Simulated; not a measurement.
YN: the effect of functional

YN:

```xyz
2
Lattice="0.0000 2.4221 2.4221 2.4221 0.0000 2.4221 2.4221 2.4221 0.0000" Properties=species:S:1:pos:R:3 pbc="T T T"
Y     0.0000    0.0000    0.0000
N     2.4221    2.4221    2.4221
```

The cell isn't the ideal one: volume scaled by 0.98.

Alike in all runs:

* Program: an electronic-structure code
* Task: single point
* Potentials or basis: all-electron LAPW, scalar-relativistic
* Basis error allowed: 0.001 eV/atom
* k mesh: 9 × 9 × 9
* Occupations: fermi-dirac, width 0.05 eV
* Spin: no spin polarisation

```tsv
functional	cutoff	gap on the mesh (eV)	pressure (GPa)
LDA	248 eV (chosen from the basis error)	0.11	-2.6
PBEsol	249 eV (chosen from the basis error)	0.12	1.3
r2SCAN	249 eV (chosen from the basis error)	?	?
```

What does the run with functional r2SCAN give?

gap on the mesh 0.59 eV; pressure 5.8 GPa.

Caveats: an odd mesh through Γ misses points on the zone boundary, where band edges often lie.

Wall times with 2 atoms in the input: LDA single point, 7.4 s; PBEsol single point, 7.9 s; r2SCAN single point, 9.9 s. They ran on one thread of AMD EPYC 7R43 (Zen 3). Each time covers all that its run computed. The hosts were shared, so the times are rough. The program was a development build.
